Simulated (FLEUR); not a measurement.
# NiO2 (P-3m1) in FLEUR: notebook, part 2 of 2

FLEUR MaX-R8.1 (later development tree). Earlier steps stand in the parts before.

## 10. Band structure, PBEsol, collinear spin, ferromagnetic start

Changes to inp.xml since step 8:

```diff
@@ -6,3 +6,3 @@
    <calculationSetup>
-      <cutoffs Kmax="5.44" Gmax="16.9" GmaxXC="16.9" numbands="0"/>
+      <cutoffs Kmax="5.27" Gmax="16.3" GmaxXC="16.3" numbands="0"/>
       <scfLoop itmax="60" minDistance="0.00001" maxIterBroyd="15" imix="Anderson" alpha="0.05" precondParam="0.0" spinf="2.0" sdNocoIR="T"/>
@@ -13,3 +13,3 @@
       <expertModes spex="0" secvar="F"/>
-      <geometryOptimization l_f="F" forcealpha="1.0" forcemix="BFGS" epsdisp="0.0005" epsforce="0.0002"/>
+      <geometryOptimization l_f="F" forcealpha="1.0" forcemix="BFGS" epsdisp="0.00001" epsforce="0.00001"/>
       <ldaU l_linMix="F" mixParam="0.05" spinf="1.0"/>
@@ -24,3 +24,3 @@
       <xi:include xmlns:xi="http://www.w3.org/2001/XInclude" href="sym.xml"> </xi:include>
-      <bulkLattice scale="1.0196128224">
+      <bulkLattice scale="1.0">
          <bravaisMatrix>
@@ -34,3 +34,3 @@
       <species name="Nickel (Ni1.000" element="Ni" atomicNumber="28">
-         <mtSphere radius="1.8" gridPoints="615" logIncrement="0.02"/>
+         <mtSphere radius="1.86" gridPoints="615" logIncrement="0.02"/>
          <atomicCutoffs lmax="8" lnonsphr="8"/>
@@ -50,3 +50,3 @@
       <species name="Oxygen (O)" element="O" atomicNumber="8">
-         <mtSphere radius="1.38" gridPoints="471" logIncrement="0.022"/>
+         <mtSphere radius="1.42" gridPoints="471" logIncrement="0.022"/>
          <atomicCutoffs lmax="8" lnonsphr="8"/>
```

The input, crystal.txt:

```
NiO2
&input cartesian=F /
2.7987818650  0.0000000000  0.0000000000
-1.3993909325  2.4238161948  0.0000000000
0.0000000000  0.0000000000  4.6182730000
1.8897261246
1.0 1.0 1.0

3
28 0.0000000000  0.0000000000  0.5000000000 : 1.000
8 0.3333333333  0.6666666667  0.2939610000
8 0.6666666667  0.3333333333  0.7060390000

&kpt div1=11 div2=11 div3=6 gamma=T /
```

The input, inp.xml (bands):

```
<?xml version="1.0" encoding="UTF-8" standalone="no"?>
<fleurInput fleurInputVersion="0.39">
   <comment>
      NiO2                                                                                                
   </comment>
   <calculationSetup>
      <cutoffs Kmax="5.27" Gmax="16.3" GmaxXC="16.3" numbands="0"/>
      <scfLoop itmax="60" minDistance="0.00001" maxIterBroyd="15" imix="Anderson" alpha="0.05" precondParam="0.0" spinf="2.0" sdNocoIR="T"/>
      <coreElectrons ctail="T" frcor="F" kcrel="0" coretail_lmax="0"/>
      <xcFunctional name="PBEs" relativisticCorrections="F"/>
      <magnetism jspins="2"/>
      <soc l_soc="F" theta="0.0" phi="0.0" spav="F"/>
      <expertModes spex="0" secvar="F"/>
      <geometryOptimization l_f="F" forcealpha="1.0" forcemix="BFGS" epsdisp="0.00001" epsforce="0.00001"/>
      <ldaU l_linMix="F" mixParam="0.05" spinf="1.0"/>
   </calculationSetup>
   <cell>
      <bzIntegration valenceElectrons="30.0" mode="hist" fermiSmearingEnergy="0.00183747">
         <kPointListSelection listName="path-1"/>
         <!-- k-points included here -->
         <xi:include xmlns:xi="http://www.w3.org/2001/XInclude" href="kpts.xml"> </xi:include>
      </bzIntegration>
      <!-- symmetry operations included here -->
      <xi:include xmlns:xi="http://www.w3.org/2001/XInclude" href="sym.xml"> </xi:include>
      <bulkLattice scale="1.0">
[... 32 lines left out ...]
         </electronConfig>
         <energyParameters s="2" p="2" d="3" f="4"/>
         <lo type="SCLO" l="0" n="2" eDeriv="2"/>
         <lo type="SCLO" l="1" n="2" eDeriv="2"/>
         <lo type="SCLO" l="2" n="3" eDeriv="2"/>
      </species>
   </atomSpecies>
   <atomGroups>
      <atomGroup species="Nickel (Ni1.000">
         <relPos label="                   1">.0000000000 .0000000000 1.000/2.000</relPos>
         <force calculate="T" relaxXYZ="TTT"/>
      </atomGroup>
      <atomGroup species="Oxygen (O)">
         <relPos label="                   2">1.000/3.000 -1.000/3.000 .2939610000</relPos>
         <relPos label="                   3">-1.000/3.000 1.000/3.000 -.2939610000</relPos>
         <force calculate="T" relaxXYZ="TTT"/>
      </atomGroup>
   </atomGroups>
   <output dos="F" band="T" slice="F">
      <checks vchk="F" cdinf="F"/>
      <bandDOS minEnergy="-.5*Htr" maxEnergy="0.5*Htr" sigma="0.015" storeEVData="T"/>
      <vacuumDOS vacdos="F" integ="F" star="F" nstars="0" locx1="0.0" locy1="0.0" locx2="0.0" locy2="0.0" nstm="0" tworkf="0.0"/>
      <unfoldingBand unfoldBand="F" supercellX="1" supercellY="1" supercellZ="1"/>
      <plotting iplot="0" polar="F">
         <plot TwoD="T" vec1="  1.0  0.0  0.0" vec2="  0.0  1.0  0.0" vec3="  0.0  0.0  1.0" zero="  0.0  0.0  0.0" file="plot"/>
      </plotting>
      <chargeDensitySlicing numkpt="0" minEigenval="0.0" maxEigenval="0.0" nnne="0" pallst="F"/>
      <specialOutput eonly="F"/>
      <moessbauerParams electricFieldGradient="T" isomerShift="T" coreHyperfine="T" valenceHyperfine="T"/>
      <magneticCircularDichroism mcd="F" energyLo="-10.0" energyUp="0.0"/>
   </output>
  <!-- We include the file relax.xml here to enable relaxations (see documentation) -->
  <xi:include xmlns:xi="http://www.w3.org/2001/XInclude" href="relax.xml"> <xi:fallback/> </xi:include>
</fleurInput>
```

Started as:

```sh
$ inpgen -f crystal.txt -profile fastHighL
$ # inp.xml edited to the form shown
$ fleur_MPI
$ fleur_MPI   # second run, on inp.xml (bands)
```

Run time: 8.4 min. Hardware: 1 thread of Arm Neoverse V1, shared host; peak memory 0.1 GiB.

Results (log left out):

| Property | Result |
| --- | --- |
| Free energy | -45429.9902 eV |
| Band gap on the k mesh | 0.89 eV, indirect (least direct gap 1.15 eV) |
| Band gap along the path | 1.05 eV, indirect (least direct gap 1.34 eV) |
| Net moment | 0.00 μB per cell |
| Valence electrons inside the program's atomic spheres | Ni 15.91; O 4.48 (radii Ni 1.86, O 1.42 bohr) |

Levels at the corners of the path, in eV from the valence-band top:
Spin up:
```
point  band 12  band 13  band 14  band 15  band 16  band 17  band 18  band 19
    Γ    -1.11    -1.11    -0.78    -0.42     2.17     2.17     7.54    10.88
    M    -2.23    -1.71    -1.65    -1.01     1.56     2.12    12.30    13.18
    K    -2.78    -1.80    -0.73    -0.73     1.29     1.29    13.84    14.71
    Γ    -1.11    -1.11    -0.78    -0.42     2.17     2.17     7.54    10.88
    A    -2.08    -1.14    -1.14    -0.12     2.22     2.22     9.64     9.77
    L    -1.71    -1.68    -1.62    -1.09     1.57     2.04    11.58    12.72
    H    -3.05    -1.78    -0.83    -0.83     1.58     1.58    13.49    14.62
    A    -2.08    -1.14    -1.14    -0.12     2.22     2.22     9.64     9.77
    L    -1.71    -1.68    -1.62    -1.09     1.57     2.04    11.58    12.72
    M    -2.23    -1.71    -1.65    -1.01     1.56     2.12    12.30    13.18
    K    -2.78    -1.80    -0.73    -0.73     1.29     1.29    13.84    14.71
    H    -3.05    -1.78    -0.83    -0.83     1.58     1.58    13.49    14.62
```
Spin down:
```
point  band 12  band 13  band 14  band 15  band 16  band 17  band 18  band 19
    Γ    -1.11    -1.11    -0.78    -0.42     2.17     2.17     7.54    10.88
    M    -2.23    -1.71    -1.65    -1.01     1.56     2.12    12.30    13.18
    K    -2.78    -1.80    -0.73    -0.73     1.29     1.29    13.84    14.71
    Γ    -1.11    -1.11    -0.78    -0.42     2.17     2.17     7.54    10.88
    A    -2.08    -1.14    -1.14    -0.12     2.22     2.22     9.64     9.77
    L    -1.71    -1.68    -1.62    -1.09     1.57     2.04    11.58    12.72
    H    -3.05    -1.78    -0.83    -0.83     1.58     1.58    13.49    14.62
    A    -2.08    -1.14    -1.14    -0.12     2.22     2.22     9.64     9.77
    L    -1.71    -1.68    -1.62    -1.09     1.57     2.04    11.58    12.72
    M    -2.23    -1.71    -1.65    -1.01     1.56     2.12    12.30    13.18
    K    -2.78    -1.80    -0.73    -0.73     1.29     1.29    13.84    14.71
    H    -3.05    -1.78    -0.83    -0.83     1.58     1.58    13.49    14.62
```

Core levels (eV from the Fermi level):
```csv
atom,levels
1 Ni,"1s1/2 -8195.6, 2s1/2 -973.8, 2p1/2 -848.9, 2p3/2 -831.4"
2 O,1s1/2 -504.0
3 O,1s1/2 -504.0
```
